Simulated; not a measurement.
BaH$_{2}$: do energies and stresses tell the same story?

All numbers below come from an electronic-structure code, DFT PBE, scalar-relativistic, plane waves, PAW.

Plane waves to 420 eV, a k mesh through Γ of 6×6×6 on the computed 6-atom cell and Gaussian smearing (0.02 eV); no spin polarisation.

Relaxed cell: P6_3/mmc, a = 4.437 Å, b = 4.437 Å, c = 6.030 Å, α = 90.00°, β = 90.00°, γ = 120.00°, 6 atoms in the primitive cell. Whether it is the stable form of this composition wasn't checked.

Energies at zero smearing and pressures from the stress tensor, at volumes with shape and atoms relaxed:
| V (Å³/atom) | E − E(first) (meV/atom) | P (GPa) |
| --- | --- | --- |
| 15.079 | 0.00 | 4.91 |
| 15.593 | -13.21 | 3.37 |
| 16.107 | -21.85 | 2.04 |
| 16.621 | -26.59 | 0.93 |
| 17.135 | -27.99 | -0.02 |
| 17.649 | -26.54 | -0.87 |
| 18.163 | -22.66 | -1.58 |
| 18.849 | -14.46 | -2.29 |

Task: Check P = −dE/dV between neighbouring volumes, and get the bulk modulus from the pressures alone.

Result: With 1 eV/Å³ = 160.2 GPa:
| middle V (Å³/atom) | −ΔE/ΔV (GPa) | mean P (GPa) |
| --- | --- | --- |
| 15.336 | 4.119 | 4.139 |
| 15.850 | 2.691 | 2.704 |
| 16.364 | 1.477 | 1.482 |
| 16.878 | 0.436 | 0.454 |
| 17.392 | -0.452 | -0.445 |
| 17.906 | -1.208 | -1.227 |
| 18.506 | -1.918 | -1.937 |

The two differ by 0.02 GPa at most. The mean of two end pressures misses the average over a step by about ΔV² P″/12, up to 0.03 GPa here; with that taken off 0.04 GPa remains, from the finite cutoff, the mesh or the relaxation's tolerance. Around V = 17.135 Å³/atom, the two neighbours give B = −V ΔP/ΔV = 17.135 × 1.80 / 1.028 = 30.0 GPa, against B0 = 29.4 GPa from the Birch–Murnaghan fit of the energies.

Wall times with 6 atoms in the input, where recorded: PBE fixed-volume relaxation (7 runs), 4.5 to 6.8 s each; PBE cell relaxation, 6.4 s; PBE single point, 20 s. They ran on 2 threads of Arm Neoverse V2. Launch command: `dft run input.yaml --threads 2 --pin off --max-ram 5120MiB --backend cpu --events-out ev --progress --plain --runs-dir out`. The times give a sense of scale, and aren't a controlled comparison. The hosts were shared, and the program was a development build.
